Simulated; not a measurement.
The geometry is COD entry 1522740, unchecked; take it as a test cell.

An input for HfIr3: DFT, LDA, all-electron LAPW, scalar-relativistic.

Command: `dft run input.yaml --threads 1 --pin off --max-ram 4096MiB --backend cpu --events-out ev --progress --plain --runs-dir out` The run took 120 s on 1 thread of Intel(R) Xeon(R) 6975P-C (Granite Rapids), with other jobs on the host, peak memory 1 GiB.

```yaml
crystal:
  lattice:
    - [3.926, 0.0, 0.0]
    - [0.0, 3.926, 0.0]
    - [0.0, 0.0, 3.926]
  atoms:
    - { symbol: Hf, position: [0.0, 0.0, 0.0] }
    - { symbol: Ir, position: [0.0, 0.5, 0.5] }
    - { symbol: Ir, position: [0.5, 0.0, 0.5] }
    - { symbol: Ir, position: [0.5, 0.5, 0.0] }
kpoints:
  mp_grid: { grid: [11, 11, 11] }
  band_path:
    path:
      - [0.0, 0.0, 0.0]
      - [0.0, 0.5, 0.0]
      - [0.5, 0.5, 0.0]
      - [0.0, 0.0, 0.0]
      - [0.5, 0.5, 0.5]
      - [0.0, 0.5, 0.0]
      - [0.5, 0.5, 0.5]
      - [0.5, 0.5, 0.0]
    npoints: 14
scf:
  occupations: { method: fermi_dirac, width: 0.05 }
hamiltonian:
  xc: lda
  pseudopotentials: { kind: all_electron, lapw: { basis_error: 0.001 } }
output:
  forces: true
  stress: true
  eigenvalues: true
  populations: true
  dos: { projected: true, de: 0.2, e_range: [-14, 8] }
```

Set-up and iterations as logged by the program (the results part is left out, to be predicted):

```
Hf: projections on atomic orbitals take those of the free atom 1s2 2s2 2p6 3s2 3p6 3d10 4s2 4p6 4d10 4f14 5s2 5p6 5d2 6s2, of charge +0.00 (hamiltonian.pseudopotentials.projection_atoms)
Ir: projections on atomic orbitals take those of the free atom 1s2 2s2 2p6 3s2 3p6 3d10 4s2 4p6 4d10 4f14 5s2 5p6 5d7 6s2, of charge +0.00 (hamiltonian.pseudopotentials.projection_atoms)
LAPW: plane waves up to 8.559 Å⁻¹, error target 1.0e-3 eV per atom; small_component_spin mean_spin; Hf in spheres of 1.411 Å, 42 of its electrons in bands, Dirac shells []; Ir in spheres of 1.365 Å, 41 of its electrons in bands, Dirac shells []
Engine: dft
Pseudopotentials: kind: all_electron
Pseudopotential: Hf, LAPW, valence charge 42, Koelling and Harmon's equation, gaussian nucleus
Pseudopotential: Ir, LAPW, valence charge 41, Koelling and Harmon's equation, gaussian nucleus
Functional definition: SPW92
  exchange = slater_x
  correlation = pw_c
Crystal: 4 atoms, lattice volume = 60.513 Å³
Basis set: ecut = 279.09937853971405 eV, 619 PW (Γ), exchange–correlation at level 2
Bands: 99, of which v1, the nominal top of the filled ones, is band 83 counted from 1 (82 counted from 0)
Symmetry: 48 space group operations
Space group: Pm-3m (ITA 221), of the structure as read, at distance tolerance 3.9e-5 Å
k-points: 56 of 1331
Non-local potential: Hf, projectors of the file, none
Non-local potential: Ir, projectors of the file, none
Initial density: superposition of atomic densities (chi_scale 0.1, normalization cell, long waves kept (reshape's long-wave potential 0.00 eV rms))
Initial wavefunctions: plane waves of lowest kinetic energy (no species holds an atomic orbital)
Functional: x = slater, c = lda
iter 1 solved again at ethr=1.40e-4 eV; its pass at ethr=1.00e-1 eV (dr2=2.32e-1 eV) is discarded
SCF iter   1: F=—  HF=-1864272.299319 eV  |F-HF|=—  |Δ(HF+E_count)|=         —  Δρ=2.34e-2  dr2=2.32e-1  ethr=1.40e-4  ⟨swp⟩=3.0  Hψ=34118  notcnv=0
SCF iter   2: F=—  HF=-1864271.924200 eV  |F-HF|=—  |Δ(HF+E_count)|=   3.75e-1  Δρ=1.55e-2  dr2=2.20e-1  ethr=1.40e-4  ⟨swp⟩=2.0  Hψ=17207  notcnv=0
SCF iter   3: F=—  HF=-1864271.841821 eV  |F-HF|=—  |Δ(HF+E_count)|=   8.24e-2  Δρ=9.12e-3  dr2=5.43e-2  ethr=1.33e-4  ⟨swp⟩=2.0  Hψ=16320  notcnv=0
SCF iter   4: F=—  HF=-1864271.823021 eV  |F-HF|=—  |Δ(HF+E_count)|=         —  Δρ=5.48e-3  dr2=2.66e-2  ethr=3.29e-5  ⟨swp⟩=2.0  Hψ=16278  notcnv=0
the basis was enlarged: its passes take 1.6 MiB over the memory plan, 1 of 1 planned eigensolver slots
SCF iter   5: F=—  HF=-1864271.820669 eV  |F-HF|=—  |Δ(HF+E_count)|=   2.35e-3  Δρ=1.77e-3  dr2=3.97e-3  ethr=1.61e-5  ⟨swp⟩=2.0  Hψ=15849  notcnv=0
iter 6 solved again at ethr=1.16e-7 eV; its pass at ethr=2.41e-6 eV (dr2=1.92e-4 eV) is discarded
SCF iter   6: F=—  HF=-1864271.820449 eV  |F-HF|=—  |Δ(HF+E_count)|=   2.19e-4  Δρ=6.94e-4  dr2=1.92e-4  ethr=1.16e-7  ⟨swp⟩=2.0  Hψ=27582  notcnv=0
SCF iter   7: F=—  HF=-1864271.819882 eV  |F-HF|=—  |Δ(HF+E_count)|=   5.67e-4  Δρ=5.71e-4  dr2=2.69e-4  ethr=1.16e-7  ⟨swp⟩=2.0  Hψ=16284  notcnv=0
SCF iter   8: F=—  HF=-1864271.819853 eV  |F-HF|=—  |Δ(HF+E_count)|=   2.90e-5  Δρ=2.33e-4  dr2=5.54e-5  ethr=1.16e-7  ⟨swp⟩=2.0  Hψ=16284  notcnv=0
SCF iter   9: F=—  HF=-1864271.819843 eV  |F-HF|=—  |Δ(HF+E_count)|=   9.64e-6  Δρ=8.86e-5  dr2=1.00e-5  ethr=3.36e-8  ⟨swp⟩=2.0  Hψ=16284  notcnv=0
SCF iter  10: F=—  HF=-1864271.819841 eV  |F-HF|=—  |Δ(HF+E_count)|=   2.41e-6  Δρ=3.78e-5  dr2=1.40e-6  ethr=6.09e-9  ⟨swp⟩=2.0  Hψ=16285  notcnv=0
SCF iter  11: F=-1864271.819840 eV  HF=-1864271.819840 eV  |F-HF|=4.47e-8  |Δ(HF+E_count)|=   5.42e-7  Δρ=1.13e-5  dr2=8.77e-8  ethr=8.49e-10  ⟨swp⟩=2.4  Hψ=16310  notcnv=0
```

Spin polarisation is left out, and whether a magnetic state lies lower isn't shown here.

Problem. What pressure will this run report?

Solution. -6.26 GPa (positive in compression).

Problem. Is there a band gap?

Solution. none: with an odd electron count and no spin polarisation the bands can't all be full, a metal in this set-up (in compounds, spin order or a distortion in a larger cell can open a gap).
